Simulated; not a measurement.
**How much does the functional matter for the cell of SrSn₂As₂?**

The starting cell is an entry of the Crystallography Open Database (1995):

```
CELL_PARAMETERS angstrom
2.10200 1.21359 8.90867
-2.10200 1.21359 8.90867
0.00000 -2.42718 8.90867
ATOMIC_POSITIONS crystal
Sr 0.00000 0.00000 0.00000
Sn 0.20860 0.20860 0.20860
Sn 0.79140 0.79140 0.79140
As 0.40736 0.40736 0.40736
As 0.59264 0.59264 0.59264
```

Atoms and cell were relaxed at zero pressure with plane-wave PAW DFT (one set of PAW datasets, made under PBE, for all functionals; 420 eV, r2SCAN 500 eV; 7×7×7 Γ-centred mesh, fermi-dirac occupations of width 0.100 eV; no spin polarisation, no spin-orbit coupling, no dispersion correction), keeping the symmetry (R-3m, No. 166).

Problem. Which functional gives the smallest cell, and how wide is the spread?

Solution. The relaxed conventional cells:

| functional | a (Å) | c (Å) | volume (Å³/atom) | formation energy (eV/atom) |
| --- | --- | --- | --- | --- |
| LDA | 4.176 | 26.100 | 26.27 | -0.580 |
| PBEsol | 4.214 | 26.426 | 27.10 | -0.559 |
| PBE | 4.275 | 27.234 | 28.74 | -0.556 |
| r2SCAN | 4.241 | 26.963 | 28.00 | -0.632 |
| the entry | 4.204 | 26.726 | 27.27 | – |

LDA gives the smallest volume and PBE the largest, 9.4 % more, the usual order, since LDA overbinds and PBE's gradient terms loosen the lattice. Against the entry's volume: LDA -3.7 %, PBEsol -0.6 %, PBE +5.4 %, r2SCAN +2.7 %; PBEsol comes nearest. The formation energies span 0.08 eV an atom, lowest under r2SCAN.

Caveats: each relaxation keeps the start's symmetry, so a distorted cell may lie lower; computed cells are at 0 K with fixed nuclei, while the entry holds thermal expansion, often some tenths of a per cent in volume and more in soft crystals; formation energies are at zero smearing against the elements' usual phases under the same functional, gases as free molecules, uncorrected.

Time and hardware: 5 timed runs behind this (inputs of 5 atoms) needed 15 to 31 s of wall time each (median 19 s), on 2 threads of AMD EPYC 9R45 (Zen 5). Launch command: `dft run input.yaml --threads 2 --pin off --max-ram 5632MiB --backend cpu --events-out ev --progress --plain --runs-dir out`. The hosts were shared, so the times are rough. The program was a development build.
